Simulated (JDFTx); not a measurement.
Crystal: MgSe.

```
Se Mg
1.0
     0.00000    2.96893    2.96893
     2.96893    0.00000    2.96893
     2.96893    2.96893    0.00000
Se Mg
1 1
Direct
  0.75000 0.75000 0.75000
  0.00000 0.00000 0.00000
```

The cell comes from a database or a generator and needn't be the stable form of this composition.

| Property | Result |
| --- | --- |
| Program | JDFTx 1.7.0 (patched build) |
| Task | single point |
| Functional | PBEsol |
| Potentials or basis | PseudoDojo-SR-PBEsol-0.4.1-standard with smoothed tails |
| Cutoff | 1170 eV |
| Density cutoff | 9361 eV |
| k mesh | 8 × 8 × 8 |
| Occupations | fermi-dirac, width 0.05 eV |
| Spin | no spin polarisation |

On this cell: pressure 0.0 GPa; largest force zero by symmetry; band gap on the k mesh 2.51 eV, direct.

The same run follows on a disturbed copy (atoms moved at random, drawn with an rms of 0.05 Å):

```
Se Mg
1.0
     0.00000    2.96893    2.96893
     2.96893    0.00000    2.96893
     2.96893    2.96893    0.00000
Se Mg
1 1
Direct
  0.74436 0.75134 0.75082
  0.99579 0.00543 0.00750
```

What changes?

The energy moves by +2.2 meV/atom; pressure 0.0 GPa; largest force 0.202 eV/Å; band gap on the k mesh 2.45 eV, direct.

Forces in eV/Å, atoms in the order of the input:
```
Se   0.153  0.111  0.069
Mg  -0.153 -0.112 -0.069
```

Stress tensor (GPa, compression positive):
```
 0.02 -0.26 -0.40
-0.26  0.03 -0.55
-0.40 -0.55  0.04
```

Cost: of two timed runs behind this (PBEsol single point; inputs of 2 atoms), the shorter needed 2.2 min of wall time and the longer 19 min, on one thread of Arm Neoverse V1. Launch command: `jdftx -c 1 -i MgSe.in -o MgSe.out`. The hosts were shared, so the times are rough.
